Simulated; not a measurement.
All numbers below come from DFT PBE, scalar-relativistic, plane waves, PAW. All cells share a 420 eV cutoff and Γ-centred k meshes spaced at most about 0.3 Å⁻¹ (about 0.25 or finer for metals, 2π included). No spin polarisation.

Temperature and zero-point effects are left out.

Two relaxed structures of Ni₃Sn₄:

A.

Space group P6/mmm (No. 191). a = 5.974 Å, b = 5.974 Å, c = 4.563 Å, α = 90.00°, β = 90.00°, γ = 120.00°
```tsv
atom	site	symmetry	x	y	z
Ni	2d	-6m2	0.3333	0.6667	0.5000
Ni	1a	6/mmm	0.0000	0.0000	0.0000
Sn	1b	6/mmm	0.0000	0.0000	0.5000
Sn	3f	mmm	0.5000	0.0000	0.0000
```

B.

Space group P3m1 (No. 156). a = 6.729 Å, b = 6.729 Å, c = 4.419 Å, α = 90.00°, β = 90.00°, γ = 120.00°
| atom | site | symmetry | x | y | z |
| --- | --- | --- | --- | --- | --- |
| Ni | 1a | 3m. | 0.0000 | 0.0000 | 0.4230 |
| Ni | 1a | 3m. | 0.0000 | 0.0000 | 0.9016 |
| Ni | 1c | 3m. | 0.6667 | 0.3333 | 0.6674 |
| Sn | 3d | .m. | 0.8117 | 0.1883 | 0.1636 |
| Sn | 1b | 3m. | 0.3333 | 0.6667 | 0.5173 |

Question: Which is lower in energy, and by how much?

Answer: A is lower, by 160 meV/atom. A has space group P6/mmm (No. 191), 20.1 Å³/atom and no gap on its mesh; B has space group P3m1 (No. 156), 24.8 Å³/atom and no gap. Counting all near atoms (those within 1.25 times the shortest distance at each site; a plus sign parts nearer from farther groups; a slash parts the counts of unlike sites), A has Ni 2/6+6, Sn 2/10 and B has Ni 5/6, Sn 2+4/23. The denser one is the lower, and pressure would at first widen the difference. Even the lower one lies +0.33 eV/atom against the reference forms of the elements (uncorrected), so neither is stable at this level. In A, Ni on a site of symmetry -6m2 is surrounded by 6 Sn at 2.86 Å; Ni on a site of symmetry 6/mmm is surrounded by 2 Sn at 2.28 Å and 6 Sn at 2.99 Å; Sn on a site of symmetry 6/mmm has 2 Ni at 2.28 Å; 1 more site not described. In B, Ni on its first site is surrounded by 1 Ni at 2.12 Å, 1 Ni at 2.30 Å, 3 Sn at 2.48 Å and 6 Sn at 3.91–3.94 Å; Ni on its second site is surrounded by 1 Ni at 2.12 Å, 1 Ni at 2.30 Å, 3 Sn at 2.48 Å, 3 Sn at 3.93 Å, 3 Ni at 4.02 Å and 3 Sn at 4.24 Å; Sn on a site of symmetry m has 2 Ni at 2.48 Å, 2 Ni at 2.77–2.80 Å, 2 Sn at 2.93 Å and 4 Sn at 3.72–3.80 Å; 2 more sites not described. Both come from invented guesses. The lowest form computed isn't among them: it has space group C2/m (No. 12), 18.3 Å³/atom, is reached from a cell as deposited in COD and lies 0.55 eV/atom below the best shown.

Cells relaxed within their symmetry can be saddle points. Some types were kept out of the candidates beforehand, so the set may lack a known form.

Both structures are poor packings for an intermetallic held together by Ni 3d–Sn 5p hybridisation and delocalised electrons. In A, the linear Ni–Sn contacts of 2.28 Å are strongly compressed, while the other Ni–Sn contacts, at 2.86 and 2.99 Å, are stretched and weak. B has reasonable Ni–Sn bonds at 2.48 Å, but squeezes Ni into chains with spacings well below that in the metal. The 23 near neighbours of its other Sn site suggest a loosely held atom in a cavity rather than efficient bonding. That lost cohesion probably outweighs the strain in A.

Energy falls with volume per atom across all three forms, as expected for a metal, though packing and bond strain change together here. The C2/m form, the known structure type of Ni₃Sn₄, falls below the elements, so the positive energies of A and B reflect their atomic arrangements, not an unfavourable Ni–Sn interaction. Its stability against neighbouring Ni–Sn compounds remains untested.
